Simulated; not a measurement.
**K3HS2O8: field gradients at two levels of theory**

Cell: a computed structure from the Materials Project (it need not be an observed phase), its atoms then relaxed with PBE in this cell.

```yaml
crystal:
  lattice:
    - [4.87743, -2.91862, 0.00000]
    - [4.87743, 2.91862, 0.00000]
    - [-2.68314, 0.00000, 7.32823]
  atoms:
    - { symbol: K, position: [0.19980, 0.19980, 0.60771] }
    - { symbol: K, position: [0.80020, 0.80020, 0.39229] }
    - { symbol: K, position: [0.00000, 0.00000, 0.00000] }
    - { symbol: H, position: [0.50000, 0.50000, 0.00000] }
    - { symbol: S, position: [0.42177, 0.42177, 0.23572] }
    - { symbol: S, position: [0.57823, 0.57823, 0.76428] }
    - { symbol: O, position: [0.70188, 0.28036, 0.69538] }
    - { symbol: O, position: [0.28036, 0.70188, 0.69538] }
    - { symbol: O, position: [0.71752, 0.71752, 0.72851] }
    - { symbol: O, position: [0.29812, 0.71964, 0.30462] }
    - { symbol: O, position: [0.71964, 0.29812, 0.30462] }
    - { symbol: O, position: [0.28248, 0.28248, 0.27149] }
    - { symbol: O, position: [0.38314, 0.38314, 0.02444] }
    - { symbol: O, position: [0.61686, 0.61686, 0.97556] }
```

Atom numbers follow the list; atoms alike are taken as one site, whose name carries the number of the first.

First run. The numbers come from a DFT calculation (PBE, plane waves and PAW, scalar-relativistic, 420 eV cutoff, Γ-centred 4×4×3 k-points, Fermi–Dirac smearing 0.02 eV).

```
site  atom  V_zz (10²¹ V/m²)     η
  K1     1              0.82  0.75
  K3     3             -1.92  0.42
   H     4             -0.36  1.00
   S     5              2.95  0.13
  O7     7             13.34  0.05
  O9     9             13.16  0.05
 O13    13             13.50  0.59
```

Second run. The same atoms and settings, except that the functional is r2SCAN and the cutoff is 500 eV.

Problem. What does the second run give?

Solution. 

```csv
site,atom,V_zz,η,change of V_zz
K1,1,0.84,0.80,+0.02
K3,3,-2.09,0.36,-0.17
H,4,-0.29,0.71,+0.07
S,5,3.19,0.14,+0.24
O7,7,13.83,0.04,+0.49
O9,9,13.62,0.05,+0.46
O13,13,13.96,0.59,+0.46
```

The largest change of V_zz is on O7, from 13.34 to 13.83. In per cent, |V_zz| changes by +2 to +9 on K, +8 on S, +3 to +4 on O (all sites that start above 0.5). Where |V_zz| stays above 0.1, η moves most on H, from 1.00 to 0.71.

For the second run: The largest force is 0.7 eV/Å, so the atoms aren't at the calculated equilibrium and relaxing them would move these values.

Time and hardware: of two timed runs behind this (inputs of 14 atoms), the shorter took 41 s of wall time and the longer 59 s, on one thread of Arm Neoverse V1. Launch command: `dft run input.yaml --threads 1 --pin off --max-ram 2560MiB --backend cpu --events-out ev --progress --plain --runs-dir out`. The hosts were shared, so the times are rough. The program was a development build.
